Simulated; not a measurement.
**Calculated with an electronic-structure code: Cu3SbS4, relaxation**

input.yaml:

```yaml
crystal:
  lattice:
    - [-2.67843222, 2.67843222, 5.34890623]
    - [2.67843222, -2.67843222, 5.34890623]
    - [2.67843222, 2.67843222, -5.34890623]
  atoms:
    - { symbol: Cu, position: [0.5, 0.5, 0.0] }
    - { symbol: Cu, position: [0.75, 0.25, 0.5] }
    - { symbol: Cu, position: [0.25, 0.75, 0.5] }
    - { symbol: Sb, position: [0.0, 0.0, 0.0] }
    - { symbol: S, position: [0.387, 0.387, 0.51] }
    - { symbol: S, position: [0.613, 0.123, 0.0] }
    - { symbol: S, position: [0.877, 0.877, 0.49] }
    - { symbol: S, position: [0.123, 0.613, 0.0] }
  symmetry: { detect: false, time_reversal: true }
kpoints:
  mp_grid: { grid: [5, 5, 5], shift: [0, 0, 0] }
magnetization:
  spin_polarized: true
scf:
  occupations: { method: fermi_dirac, width: 0.0817 }
  lower_state_search: "off"
hamiltonian:
  pseudopotentials: { kind: paw }
  xc: r2scan
  hubbard:
    projectors: all-electron-ortho-atomic
    sites: [{ species: Cu, l: d, u_eff: 6.32 }]
basis:
  ecutwfc: 500
  fft_grid_basis: typed
relax:
  max_steps: 40
  cell: { p_target: 0.0 }
  f_tol: 0.03
output:
  forces: true
  stress: true
  eigenvalues: true
  bader: true
  populations: true
  elf: true
  write_potential: true
  volumetric_format: npy
  dos:
    e_range: [-12, 8]
    de: 0.05
    projected: { site_lists: { Cu: [Cu], S: [S], Sb: [Sb] } }
  write_density: true
checkpoint:
  read: saved_state
```

Launch command:

```bash
dft run input.yaml --threads 2 --pin off --max-ram 4096MiB --backend cpu --events-out ev --progress --plain --runs-dir out
```

Origin of the cell: a database entry, scaled a little.

The saved state is a converged single point of the same cell.

The program first moved the atoms by about 0.01 Å at random, to leave a saddle point that the symmetry would hold.

Excerpt of the output:

```
Cu: projections on atomic orbitals take those of the free atom [Ne] 3s2 3p6 3d10 4s1, of charge +0.00 (hamiltonian.pseudopotentials.projection_atoms); the dataset's partial waves leave at mos […]
Sb: projections on atomic orbitals take those of the free atom [Kr] 4d10 5s2 5p3, of charge +0.00 (hamiltonian.pseudopotentials.projection_atoms); the dataset's partial waves leave at most 3. […]
S: projections on atomic orbitals take those of the free atom [Ne] 3s2 3p4, of charge +0.00 (hamiltonian.pseudopotentials.projection_atoms); the dataset's partial waves leave at most 1.6e-7 o […]
the start keeps a symmetry that the run doesn't impose, so 8 atoms are moved at random by 1.00e-2 Å, to let the relaxation leave a saddle point. relax.escape_saddle: false keeps them in place
Pseudopotentials: kind: paw
Pseudopotential: Cu, paw, valence charge 19, recommended cutoff 500 eV (meta_gga), Cu.paw
Pseudopotential: Sb, paw, valence charge 15, recommended cutoff 500 eV (meta_gga), Sb.paw
Pseudopotential: S, paw, valence charge 6, recommended cutoff 500 eV (meta_gga), S.paw
Functional definition: r2SCAN
  exchange = r2scan_x(k0 = k0, k1 = k1, a1 = a1)
  correlation = r2scan_c
[… 15 lines left out …]
Initial density: read from a saved state, or passed on in memory by an earlier SCF of this step, an earlier step, the calling program or the single point that the run made first
Functional: x = r2scan, c = r2scan; τ floored in thin density (d = 2e-4 eV/Å³)
SCF iter   1: F=-30016.951962 eV  HF=-30016.913715 eV  Δρ=1.66e-3  dr2=2.21e-3  dr2_τ=2.49e-4  dr2_m=0.00e0  M=0.000 μB ∫|m|=0.000 μB
SCF iter   2: F=-30016.953384 eV  HF=-30016.946805 eV  Δρ=1.20e-3  dr2=9.34e-4  dr2_τ=1.68e-4  dr2_m=0.00e0  M=0.000 μB ∫|m|=0.000 μB
SCF iter   3: F=-30016.953418 eV  HF=-30016.953111 eV  Δρ=4.63e-4  dr2=4.06e-4  dr2_τ=2.82e-5  dr2_m=0.00e0  M=0.000 μB ∫|m|=0.000 μB
SCF iter   4: F=-30016.953690 eV  HF=-30016.953661 eV  Δρ=9.38e-5  dr2=2.57e-5  dr2_τ=6.31e-7  dr2_m=0.00e0  M=0.000 μB ∫|m|=0.000 μB
SCF iter   5: F=-30016.953663 eV  HF=-30016.953661 eV  Δρ=3.78e-5  dr2=5.03e-6  dr2_τ=2.78e-7  dr2_m=0.00e0  M=0.000 μB ∫|m|=0.000 μB
SCF iter   6: F=-30016.953661 eV  HF=-30016.953666 eV  Δρ=3.40e-5  dr2=4.27e-6  dr2_τ=6.28e-8  dr2_m=0.00e0  M=0.000 μB ∫|m|=0.000 μB
SCF iter   7: F=-30016.953666 eV  HF=-30016.953666 eV  Δρ=1.18e-5  dr2=4.71e-7  dr2_τ=1.35e-8  dr2_m=0.00e0  M=0.000 μB ∫|m|=0.000 μB
SCF iter   8: F=-30016.953666 eV  HF=-30016.953666 eV  Δρ=2.06e-6  dr2=1.72e-8  dr2_τ=1.92e-10  dr2_m=0.00e0  M=0.000 μB ∫|m|=0.000 μB
relax step   1: F+E_penalty+E_count = -30016.948764 eV  Δ(F+E_penalty+E_count) = +0.000e0 eV  max|allowed force component| = 4.375e-1 eV/Å  Δτ_max = 0.0000 Å  P = +1.945 GPa  Ω = 153.492 Å³ […]
relax step   2: F+E_penalty+E_count = -30016.995563 eV  Δ(F+E_penalty+E_count) = -4.680e-2 eV  max|allowed force component| = 1.969e-1 eV/Å  Δτ_max = 0.0258 Å  P = +1.113 GPa  Ω = 155.490 Å³ […]
relax step   3: F+E_penalty+E_count = -30017.001329 eV  Δ(F+E_penalty+E_count) = -5.766e-3 eV  max|allowed force component| = 1.695e-1 eV/Å  Δτ_max = 0.0083 Å  P = -0.664 GPa  Ω = 159.247 Å³ […]
relax step   4: F+E_penalty+E_count = -30017.011966 eV  Δ(F+E_penalty+E_count) = -1.064e-2 eV  max|allowed force component| = 1.871e-2 eV/Å  Δτ_max = 0.0163 Å  P = +0.060 GPa  Ω = 158.153 Å³ […]
relax step   5: F+E_penalty+E_count = -30017.012309 eV  Δ(F+E_penalty+E_count) = -3.435e-4 eV  max|allowed force component| = 6.175e-4 eV/Å  Δτ_max = 0.0052 Å  P = -0.003 GPa  Ω = 158.239 Å³ […]
relax step   6: F+E_penalty+E_count = -30017.013827 eV  Δ(F+E_penalty+E_count) = -1.518e-3 eV  max|allowed force component| = 6.107e-4 eV/Å  Δτ_max = 0.0000 Å  P = +0.006 GPa  Ω = 158.239 Å³  stress off target by 1.61e-2 GPa […]
WARN: the relaxation ended near the 8 symmetry operations of its rattled start. A stable structure does so, and so can a saddle point along a move or strain that wasn't checked. `relax.random […]
SCF 7 converged in 8 iterations: F = -30017.013827 eV  dr2 = 1.01e-11
basis re-selected at this cell: Δ(F+E_penalty+E_count) = -1.518e-3 eV, ΔP = +0.009 GPa vs the last step (what re-selecting the basis moved, of the pressure what is left beyond the Pulay corre […]
SCF converged after 8 iterations
Magnetization: 0.0000 μB (48.0000 up, 48.0000 down)
Absolute magnetization: 0.0000 μB (∫|ρ↑−ρ↓|)
Spin contamination: 0.0000 ħ² per cell (⟨S²⟩ above its minimum at these occupations)
Per-site moments (μB) at R_I (Å): [(0.0, 0.966932), (0.0, 0.957298), (0.0, 0.957290), (0.0, 0.983299), (0.0, 0.957290), (0.0, 0.957301), (0.0, 0.957298), (0.0, 0.957304)]
Free energy (F): -30017.013827 eV
Harris-Foulkes:  -30017.013827 eV  (|F-HF|=1.09e-11)
Internal energy: -30017.013310 eV  (E = F + TS)
E sigma→0 (E₀):  -30017.013569 eV
Entropy (-TS):   -0.000517 eV (-0.065 meV/atom)
Fermi energy:    8.052659 eV
--- Per-component energies (eV) ---
  E_band       = -1829.156790
  E_kinetic    = 1534.799245
  E_local      = -19226.025249  (includes V_loc(G=0)·N_el)
  E_nonlocal   = 1710.854978
  E_hartree    = 8557.475613
  E_xc         = -739.160363
  E_vxc        = -844.648758  (∫ρ·V_xc dr)
  E_hubbard    = 1.108197  (on-site DFT+U / exact-exchange correction)
  E_vhub       = -91.460590  (the Hubbard potential's part of the band-sum identity)
  E_paw        = -12116.444390  (= ΣΔE_a)
  E_vpaw       = -2077.915855  (= ΣTr[D̂ρ^β])
  E_aug_tail   = 0.000450  (compensation charges beyond the density's cutoff)
  E_vtau       = 50.287861  (kinetic-family band-sum trace: ∫τ·v_τ [+ j·A + Jᵃ·Aᵃ] dr)
  E_ewald      = -9738.785436
  E_core_change = -0.836354  (= ΣΔE_core)
  E_smearing   = -0.000517  (= −TS)
  Σ components = -30017.013827   (vs F -30017.013827, Δ=0.00e0)
--- Forces (eV/Å), atoms counted from 1 ---
  atom   1  Cu    -0.000333     0.000486     0.000209
  atom   2  Cu     0.000262    -0.000223    -0.000213
  atom   3  Cu    -0.000021    -0.000304     0.000114
  atom   4  Sb     0.000035     0.000046    -0.000092
  atom   5  S     -0.000368    -0.000611    -0.000280
  atom   6  S     -0.000193     0.000292     0.000200
  atom   7  S      0.000451     0.000597    -0.000138
  atom   8  S      0.000168    -0.000288     0.000198
  max |Σ_I F_I| component: 3.12e-6 eV/Å
--- Stress (GPa, compression-positive) ---
        0.002106       0.000538       0.003427
        0.000538       0.001332      -0.000040
        0.003427      -0.000040       0.015277
  P = ⅓ Tr σ = 0.0062 GPa (0.062 kbar)
Occupation matrices written to <dir>
--- Relaxed structure (5 steps of the walk, 5 accepted, 1 SCFs on fresh bases) ---
  F+E_penalty+E_count = -30017.013827 eV   max|allowed force component| = 6.107e-4 eV/Å   (the final SCF, on the basis selected at the relaxed cell)
  cell:  # Å, volume = 158.2395 Å³
    - [-2.707174, 2.706969, 5.398965]
    - [2.706711, -2.706947, 5.398722]
    - [2.707134, 2.706907, -5.398954]
  atoms:
    - { symbol: Cu, position: [0.500886, 0.499925, 0.000512] }
    - { symbol: Cu, position: [0.751006, 0.249872, 0.500531] }
    - { symbol: Cu, position: [0.251001, 0.749899, 0.500598] }
    - { symbol: Sb, position: [0.000967, -8.616e-5, 0.000546] }
    - { symbol: S, position: [0.382683, 0.381554, 0.506941] }
    - { symbol: S, position: [0.619320, 0.124628, 0.000562] }
    - { symbol: S, position: [0.876271, 0.875168, 0.494165] }
    - { symbol: S, position: [0.125670, 0.618257, 0.000585] }
--- Löwdin populations: 8 sites ---
  site symbol       q [e]    m [muB]
     0     Cu     18.4482     0.0000
     1     Cu     18.4451     0.0000
     2     Cu     18.4451     0.0000
     3     Sb     13.8058     0.0000
     4      S      6.5589     0.0000
     5      S      6.5589     0.0000
     6      S      6.5589     0.0000
     7      S      6.5589     0.0000
  spilling = 0.006462 (of n_electrons = 96.000000)
--- Bader charges: 8 sites ---
  site symbol  charge [e]  shift [e]    m [muB]
     0     Cu      0.4904     0.0000     0.0000
     1     Cu      0.4816     0.0005     0.0000
     2     Cu      0.4817     0.0005     0.0000
     3     Sb      1.6033     0.0020     0.0000
     4      S     -0.7642     0.0003     0.0000
     5      S     -0.7642     0.0003     0.0000
     6      S     -0.7642     0.0003     0.0000
     7      S     -0.7643     0.0003     0.0000
  estimated error of the sums over rays = 2.4e-4 e
```

The starting structure.

Space group I-42m (No. 121); the run's cell has a = 6.554 Å, b = 6.554 Å, c = 6.554 Å, α = 131.76°, β = 131.76°, γ = 70.61°. Shortest distances: Cu–S 2.28 Å, S–Sb 2.39 Å.

After:

Space group I-42m (No. 121); the run's cell has a = 6.619 Å, b = 6.618 Å, c = 6.619 Å, α = 131.72°, β = 131.72°, γ = 70.68°. Shortest distances: Cu–S 2.32 Å, S–Sb 2.38 Å.

```yaml
Free_energy_lowered_by: 8.1 meV/atom
Volume_change: 3.09 %
Final_pressure: 0.01 GPa
Relaxation_steps_listed: 6
Gap_on_the_mesh: 0.73 eV
```

Caveats: no spin-orbit coupling, though heavy elements are present; spin is on but no moment was typed; the displaced walk ended near the symmetry of the start; the program displaced the start to leave a saddle point.

It ran for 750 s of wall time on 2 CPU thread(s) of a shared host, from a saved density.
